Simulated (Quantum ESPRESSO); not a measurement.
# BiBrO under changes of volume

One of the cells (20.644 Å³/atom); the others are scaled copies at fixed shape and fractional positions:

```xyz
6
Lattice="3.9160 0.0000 0.0000 0.0000 3.9160 0.0000 0.0000 0.0000 8.0770" Properties=species:S:1:pos:R:3 pbc="T T T"
Bi    1.9580    0.0000    6.8331
Bi    0.0000    1.9580    1.2439
Br    1.9580    0.0000    2.8027
Br    0.0000    1.9580    5.2743
O     1.9580    1.9580    0.0000
O     0.0000    0.0000    0.0000
```

* Program: Quantum ESPRESSO 7.5
* Functional: LDA
* Potentials or basis: PseudoDojo 0.4.1 SR LDA standard
* Cutoff: 1143 eV
* Density cutoff: 4572 eV
* k mesh: 7 × 7 × 4
* Occupations: fermi-dirac, width 0.05 eV
* Spin: no spin polarisation

```tsv
volume (Å³/atom)	energy over the lowest point (meV/atom)	pressure (GPa)	gap on the mesh (eV)
19.405	8.54	3.9	2.06
19.818	1.47	1.6	2.06
20.231	0.00	-0.5	2.06
20.644	3.54	-2.3	2.05
21.056	11.54	-3.9	2.04
21.469	23.53	-5.4	2.02
21.882	?	?	?
```

**Question.** What does the run at 21.882 Å³/atom give?

**Answer.** Energy over the lowest point 39.08 meV/atom; pressure -6.7 GPa; gap on the mesh 2.01 eV.

Worked out: A Birch-Murnaghan fit of order 3 (a polynomial in V^(-2/3)) to the other rows has its minimum at 20.14 Å³/atom with B0 = V·E''(V) = 97 GPa and B' = 4.5 at fixed shape and positions, which overstates the stiffness. It gives 39.10 meV/atom at 21.882 Å³/atom, against the run's 39.08, and -dE/dV = -6.7 GPa, against -6.7. A parabola through the other rows of the gap, of slope -1.25 eV per unit of ln V there, extrapolates to 2.00 eV, against the run's 2.01.

Energies are extrapolated to zero smearing.

Caveats: spin-orbit coupling is left out, which as a rule narrows the gap of such compounds by several tenths of an eV; an odd mesh through Γ misses points on the zone boundary, where band edges often lie.

Timing: 7 timed runs behind this (LDA single point; inputs of 6 atoms) took 77 to 88 s of wall time each (median 78 s), on 2 MPI ranks of Intel Xeon Platinum 8488C (Sapphire Rapids). Launch command: `OMP_NUM_THREADS=1 mpirun -n 2 pw.x -nk 2 -in pw.in > pw.out`. The hosts were shared, so the times are rough.
